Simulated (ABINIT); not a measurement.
The system is AlAs.

```
CELL_PARAMETERS angstrom
0.00000 2.83040 2.83040
2.83040 0.00000 2.83040
2.83040 2.83040 0.00000
ATOMIC_POSITIONS crystal
As 0.75000 0.75000 0.75000
Al 0.00000 0.00000 0.00000
```

Base run:

| Property | Result |
| --- | --- |
| Program | ABINIT 10.8.3 (patched build) |
| Functional | PBEsol |
| Potentials or basis | PseudoDojo NC SR PBEsol v0.4.1 standard |
| Cutoff | 1143 eV |
| k mesh | 6 × 6 × 6 |
| Occupations | fermi-dirac, width 0.05 eV |
| Spin | no spin polarisation |

Its results: band gap on the k mesh 1.32 eV, indirect (least direct gap 1.95 eV).

Question: The run is repeated on the same cell with these changes: functional from PBEsol to PBE; potentials or basis from PseudoDojo NC SR PBEsol v0.4.1 standard to PseudoDojo NC SR PBE v0.4.1 standard; cutoff from 1143 eV to 1034 eV. What comes out?

Answer: Band gap on the k mesh 1.44 eV, indirect (least direct gap 2.04 eV).

A k mesh can miss the band edges.

Wall-clock times with 2 atoms in the input: PBE single point, 8.1 s on 4 MPI ranks of Intel Xeon Platinum 8375C (Ice Lake); PBEsol single point, 8.1 s on 4 MPI ranks of Arm Neoverse V2. The times give a sense of scale, and aren't a controlled comparison. The hosts were shared with other jobs.
